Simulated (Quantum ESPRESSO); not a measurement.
EuZn2P2:

```
CELL_PARAMETERS angstrom
4.06419 0.00000 0.00000
-2.03209 3.51969 0.00000
0.00000 0.00000 6.91073
ATOMIC_POSITIONS crystal
Eu 0.00000 0.00000 0.00000
Zn 0.33333 0.66667 0.63406
Zn 0.66667 0.33333 0.36594
P 0.33333 0.66667 0.27023
P 0.66667 0.33333 0.72977
```

The cell is a database's computed one.

| Item | Value |
| --- | --- |
| Program | Quantum ESPRESSO 7.5 |
| Task | single point |
| Functional | PBE |
| Potentials or basis | SSSP 1.3 efficiency PBE |
| Cutoff | 748 eV |
| Density cutoff | 5987 eV |
| k mesh | 8 × 8 × 4 |
| Occupations | fermi-dirac, width 0.05 eV |
| Spin | collinear spin, ferromagnetic start |
| Starting moments | [7.0, 0.0, 0.0, 0.0, 0.0] μB |

On this cell: pressure 0.3 GPa; largest force 0.228 eV/Å; net moment 6.99 μB per cell; site moments Eu +6.69; Zn +0.01; P -0.02 μB; band gap on the k mesh none (metal or under the smearing width).

The same run follows on a disturbed copy (atoms moved at random, drawn with an rms of 0.05 Å):

```xyz
5
Lattice="4.0642 0.0000 0.0000 -2.0321 3.5197 0.0000 0.0000 0.0000 6.9107" Properties=species:S:1:pos:R:3 pbc="T T T"
Eu   -0.0231   -0.0012    0.0087
Zn    0.0071    2.3375    4.3412
Zn    1.9965    1.1717    2.5165
P    -0.0192    2.3441    1.8668
P     2.0533    1.1164    5.0269
```

What does the disturbed cell give?

The energy (extrapolated to zero smearing) moves by +4.2 meV/atom; pressure 0.5 GPa; largest force 0.446 eV/Å; net moment 6.99 μB per cell; site moments Eu +6.68; Zn +0.00, +0.01; P -0.02 μB; band gap on the k mesh none (metal or under the smearing width).

Forces on the atoms (eV/Å):
```
Eu   0.077 -0.080 -0.155
Zn   0.031 -0.219  0.238
Zn   0.090  0.001 -0.013
P   -0.070 -0.017 -0.358
P   -0.128  0.315  0.288
```

Stress tensor (GPa, compression positive):
```
 0.51 -0.07  0.18
-0.07  0.93  0.02
 0.18  0.02  0.05
```

Caveats: spin-orbit coupling is left out, which moves the levels of the heavy elements; a cell with one magnetic atom can't hold antiferromagnetic order, which such compounds often take; without U or exact exchange the f levels are misplaced, which can close gaps and shift moments and volumes.

Timing: of two timed runs behind this (PBE single point; inputs of 5 atoms), the shorter needed 6 min of wall time and the longer 18 min, on 2 MPI ranks of Arm Neoverse V1. Launch command: `OMP_NUM_THREADS=1 mpirun -n 2 pw.x -nk 2 -in pw.in > pw.out`. The hosts were shared with other jobs, which can slow a run.
